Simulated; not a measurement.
# MnPd: further runs on the relaxed cell, part 2 of 4

This session takes MnPd and sets out to relax it again with other functionals.

DFT PBE, scalar-relativistic, plane waves, PAW. Steps at another level of theory say so in their titles or inputs.

## 3. Changed: occupations.method fermi_dirac, scf.algorithm density_mixing

Contents of input.yaml:

```yaml
crystal:
  lattice:
    - [2.9513941276, 0.0, 0.0]
    - [0.0, 2.9513941276, 0.0]
    - [0.0, 0.0, 3.3123650502]
  atoms:
    - { symbol: Mn, position: [0.0, 0.0, 0.0], spin: 4.34 }
    - { symbol: Pd, position: [0.5, 0.5, 0.5], spin: 0.4 }
basis:
  ecutwfc: 420
kpoints:
  mp_grid: { grid: [14, 14, 12] }
hamiltonian:
  xc: pbesol
scf:
  occupations: { method: fermi_dirac, width: 0.1 }
  algorithm: density_mixing
output:
  forces: true
  eigenvalues: true
  stress: true
magnetization:
  spin_polarized: true
```

Launch:

```
$ dft run input.yaml --threads 1 --pin off --max-ram 2560MiB --backend cpu --events-out ev --progress --plain --runs-dir out
```

The program printed:

```text
Warning: RAYON_NUM_THREADS=1 ignored (pool sized by the plan → 1); use --threads N
Engine: dft, x86_64-unknown-linux-gnu
Pseudopotentials: kind: paw
Pseudopotential: Mn, paw, valence charge 15, recommended cutoff 420 eV (normal), Mn.paw
Pseudopotential: Pd, paw, valence charge 18, recommended cutoff 420 eV (normal), Pd.paw
Functional definition: PBEsol
  exchange = pbesol_x
  correlation = pbesol_c
Crystal: 2 atoms, lattice volume = 28.853 Å³
Basis set: ecut = 420 eV, 559 PW (Γ), exchange–correlation on 40×40×48 points (8 copies of the dense FFT grid, shifted against one another)
Bands: 23, of which v1, the nominal top of the filled ones, is band 17 counted from 1 (16 counted from 0)
Symmetry: 16 space group operations
Space group: P4/mmm (ITA 123), of the structure as read, at distance tolerance 3.1e-5 Å
Magnetic group: BNS 123.339 (UNI 999), of the structure as read, at distance tolerance 3.1e-5 Å
k-points: 252 of 2352
Non-local potential: Mn, projectors of the file, l = 0: 3, l = 1: 2, l = 2: 3, l = 3: 1
Non-local potential: Pd, projectors of the file, l = 0: 2, l = 1: 2, l = 2: 2, l = 3: 1
PAW form: soft (Blöchl's): semilocal exchange-correlation on the pseudo side does not see the compensation charge
PAW frozen core: Mn, regenerated for the run's functional, and the local potential with it (the file was generated under x = pbe(κ = 0.804, μ = 0.2195149727645171), c = pbe(β = 0.06672455060314922))
PAW frozen core: Pd, regenerated for the run's functional, and the local potential with it (the file was generated under x = pbe(κ = 0.804, μ = 0.2195149727645171), c = pbe(β = 0.06672455060314922))
PAW one-centre angular grid: Mn, 590 points (default); XC on 64 Gauss nodes
PAW one-centre angular grid: Pd, 590 points (default); XC on 64 Gauss nodes
Initial density: superposition of atomic densities (chi_scale 0.1, normalization cell)
Starting moments: Σ|m| = 4.74 μB on 2 of 2 sites
Initial wavefunctions: pseudopotential atomic-orbital guess
Functional: x = pbesol(κ = 0.804, μ = 0.12345679012345678), c = pbesol(β = 0.046)
SCF iter   1: F=—  HF=-10777.731998 eV  |F-HF|=—  |Δ(HF+E_count)|=         —  Δρ=1.35e-1 (↑1.04e-1 ↓1.35e-1)  dr2=2.17e1  dr2_m=3.34e-1  M=4.067 μB ∫|m|=4.090 μB  β_m=0.30  ethr=3.10e-3  ⟨swp⟩=4.7  Hψ=44688  notcnv=0
Mixer restart at iter 1: flushing history
preconditioner: auto → none  [metal: Δε(μ)=0.003 eV  Ē_g=8.445 eV  σ=0.100 eV  W_gap=0.01  n_scr=6 (ndim 8)  ℏωp=28.5 eV  f_vac=0.000  D(μ)=2.18/eV (n_scr^D=26)  sad-step TF]
SCF iter   2: F=—  HF=-10775.919829 eV  |F-HF|=—  |Δ(HF+E_count)|=    1.81e0  Δρ=4.84e-2 (↑3.63e-2 ↓4.84e-2)  dr2=2.90e0  dr2_m=3.06e-2  M=4.354 μB ∫|m|=4.387 μB  β_m=0.37  ethr=3.10e-3  ⟨swp⟩=3.0  Hψ=26861  notcnv=0  defer=72
SCF iter   3: F=—  HF=-10775.551268 eV  |F-HF|=—  |Δ(HF+E_count)|=   3.69e-1  Δρ=1.55e-2 (↑1.55e-2 ↓1.38e-2)  dr2=1.07e-1  dr2_m=1.16e-2  M=4.395 μB ∫|m|=4.439 μB  β_m=0.46  ethr=3.10e-3  ⟨swp⟩=2.2  Hψ=20988  notcnv=0  defer=80
SCF iter   4: F=—  HF=-10775.545576 eV  |F-HF|=—  |Δ(HF+E_count)|=         —  Δρ=7.16e-3 (↑6.05e-3 ↓7.16e-3)  dr2=2.23e-2  dr2_m=8.61e-4  M=4.379 μB ∫|m|=4.428 μB  β_m=0.46  ethr=3.25e-4  ⟨swp⟩=2.8  Hψ=23342  notcnv=0  defer=84
Mixer restart at iter 4: flushing history
SCF iter   5: F=—  HF=-10775.547228 eV  |F-HF|=—  |Δ(HF+E_count)|=   1.65e-3  Δρ=5.83e-3 (↑5.83e-3 ↓3.11e-3)  dr2=7.32e-3  dr2_m=2.96e-3  M=4.388 μB ∫|m|=4.440 μB  β_m=0.47  ethr=6.76e-5  ⟨swp⟩=2.0  Hψ=21994  notcnv=0  defer=84
SCF iter   6: F=—  HF=-10775.550770 eV  |F-HF|=—  |Δ(HF+E_count)|=   3.54e-3  Δρ=3.42e-3 (↑1.34e-3 ↓3.42e-3)  dr2=4.26e-3  dr2_m=5.05e-4  M=4.381 μB ∫|m|=4.434 μB  β_m=0.51  ethr=2.22e-5  ⟨swp⟩=2.3  Hψ=21279  notcnv=0  defer=84
SCF iter   7: F=—  HF=-10775.556452 eV  |F-HF|=—  |Δ(HF+E_count)|=   5.68e-3  Δρ=1.55e-3 (↑1.55e-3 ↓8.23e-4)  dr2=1.03e-3  dr2_m=2.07e-4  M=4.383 μB ∫|m|=4.438 μB  β_m=0.46  ethr=1.29e-5  ⟨swp⟩=2.0  Hψ=21943  notcnv=0  defer=84
SCF iter   8: F=—  HF=-10775.556742 eV  |F-HF|=—  |Δ(HF+E_count)|=   2.91e-4  Δρ=7.40e-4 (↑6.94e-4 ↓7.40e-4)  dr2=9.22e-5  dr2_m=1.15e-4  M=4.382 μB ∫|m|=4.438 μB  β_m=0.56  ethr=3.13e-6  ⟨swp⟩=2.0  Hψ=15508  notcnv=0  defer=84
SCF iter   9: F=—  HF=-10775.557107 eV  |F-HF|=—  |Δ(HF+E_count)|=   3.65e-4  Δρ=3.04e-4 (↑3.04e-4 ↓2.47e-4)  dr2=1.09e-5  dr2_m=1.71e-5  M=4.382 μB ∫|m|=4.438 μB  β_m=0.67  ethr=2.79e-7  ⟨swp⟩=2.0  Hψ=15873  notcnv=0  defer=84
SCF iter  10: F=—  HF=-10775.557146 eV  |F-HF|=—  |Δ(HF+E_count)|=   3.89e-5  Δρ=5.92e-5 (↑5.92e-5 ↓3.86e-5)  dr2=3.17e-7  dr2_m=5.51e-7  M=4.382 μB ∫|m|=4.438 μB  β_m=0.68  ethr=3.29e-8  ⟨swp⟩=2.1  Hψ=18411  notcnv=0  defer=84
SCF iter  11: F=—  HF=-10775.557146 eV  |F-HF|=—  |Δ(HF+E_count)|=   8.20e-7  Δρ=6.96e-6 (↑6.96e-6 ↓2.19e-6)  dr2=1.56e-8  dr2_m=3.64e-9  M=4.382 μB ∫|m|=4.438 μB  β_m=0.80  ethr=9.59e-10  ⟨swp⟩=2.1  Hψ=19319  notcnv=0  defer=84
SCF iter  12: F=-10775.557146 eV  HF=-10775.557146 eV  |F-HF|=2.07e-9  |Δ(HF+E_count)|=  1.02e-10  Δρ=1.90e-6 (↑9.90e-7 ↓1.90e-6)  dr2=2.38e-9  dr2_m=1.89e-10  M=4.382 μB ∫|m|=4.438 μB  ethr=4.73e-11  ⟨swp⟩=2.7  Hψ=35920  notcnv=0
SCF 1 converged in 12 iterations: F = -10775.557146 eV  dr2 = 2.38e-9
the search or the solves at the SCF's close seem to have found levels that the self-consistency loop had missed (the run counts 2). By its estimate they hold under 1e-12 electrons; where the run keeps them, the occupations were computed again with them
SCF converged after 12 iterations
Magnetization: 4.3818 μB (18.6909 up, 14.3091 down)
Absolute magnetization: 4.4380 μB (∫|ρ↑−ρ↓|, with the PAW one-centre terms)
Spin contamination: 0.0759 ħ² per cell (⟨S²⟩ above its minimum at these occupations)
Per-site moments (μB) at R_I (Å): [(3.8448440720813943, 1.0990090194464295), (0.38601592945369967, 1.0990090194464295)]
Free energy (F): -10775.557146 eV
Harris-Foulkes:  -10775.557146 eV  (|F-HF|=2.07e-9)
Internal energy: -10775.525045 eV  (E = F + TS)
E sigma→0 (E₀):  -10775.541096 eV
Entropy (-TS):   -0.032101 eV (-16.051 meV/atom)
Fermi energy:    18.024824 eV
--- Per-component energies (eV) ---
  E_band       = -375.746533
  E_kinetic    = 815.107537
  E_local      = -3625.488977  (includes V_loc(G=0)·N_el)
  E_nonlocal   = 467.973436
  E_hartree    = 1477.048281
  E_xc         = -279.716242
  E_vxc        = -355.134222  (∫ρ·V_xc dr)
  E_paw        = -4958.670180  (= ΣΔE_a)
  E_vpaw       = -632.301058  (= ΣTr[D̂ρ^β])
  E_aug_tail   = 0.000202  (compensation charges beyond the density's cutoff)
  E_ewald      = -4672.251277
  E_core_change = 0.472174  (= ΣΔE_core)
  E_smearing   = -0.032101  (= −TS)
  E_closure    = 0.000000  (closes the sum)
  Σ components = -10775.557146   (vs F -10775.557146, Δ=0.00e0)
--- Forces (eV/Å), atoms counted from 1 ---
  atom   1  Mn    -0.00000000    -0.00000000     0.00000000
  atom   2  Pd     0.00000000    -0.00000000     0.00000000
  max |Σ_I F_I| component: 2.80e-29 eV/Å
--- Stress (GPa, compression-positive) ---
       -0.165380       0.000000       0.000000
        0.000000      -0.165380       0.000000
        0.000000       0.000000       0.064469
  P = ⅓ Tr σ = -0.0888 GPa (-0.888 kbar)
--- Band table (eV; the first three rows and the last of 504) ---
  k-point 0 ↑: bands = ["-66.9106", "-62.8761", "-32.6649", "-32.6245", "-32.6245", "-31.7025", "-31.7021", "-31.7021", "9.6779", "12.3115", "12.4077", "14.5219", "14.5219", "15.1448", "15.8401", "16.5095", "17.1828", "17.3777", "17.3777", "23.4612", "27.0426", "27.0426", "30.7840"]
  k-point 1 ↑: bands = ["-66.9105", "-62.8760", "-32.6650", "-32.6235", "-32.6235", "-31.7054", "-31.7030", "-31.7030", "9.7892", "12.3637", "12.4530", "14.5386", "14.5386", "15.1754", "15.7782", "16.5015", "17.1456", "17.2764", "17.2764", "22.8725", "27.2706", "27.2706", "31.4227"]
  k-point 2 ↑: bands = ["-66.9102", "-62.8760", "-32.6654", "-32.6207", "-32.6207", "-31.7135", "-31.7055", "-31.7055", "10.1160", "12.5084", "12.5862", "14.5901", "14.5901", "15.2654", "15.5998", "16.4774", "17.0053", "17.0053", "17.0377", "21.5434", "27.9195", "27.9195", "32.7311"]
  k-point 251 ↓: bands = ["-66.5601", "-58.7066", "-32.3636", "-32.3636", "-32.3157", "-27.7005", "-27.7005", "-27.6473", "13.3718", "13.7190", "13.7190", "16.5165", "16.8413", "17.0801", "17.2091", "17.2091", "20.3863", "20.7722", "26.3739", "26.3739", "26.5010", "26.5010", "26.7918"]
```

It took 65 s on 1 thread of Intel Xeon at 2.50GHz (Skylake/Cascade Lake), shared host; peak memory 0.56 GiB.

```tsv
run	ending	energy change	pressure (GPa)	gap (eV)	abs. moment (μB)	force (eV/Å)	cycles	time
step 2	converged	0	0.0	0.00	4.46	0.00	-	6 min
variant	converged	+0.7 meV/atom (σ→0)	-0.1	0.00	4.44	0.00	12	65 s
```

Changing the smearing and solver moves the energy by +0.7 meV/atom (σ→0 values).

(Part 2 of 4 ends here.)
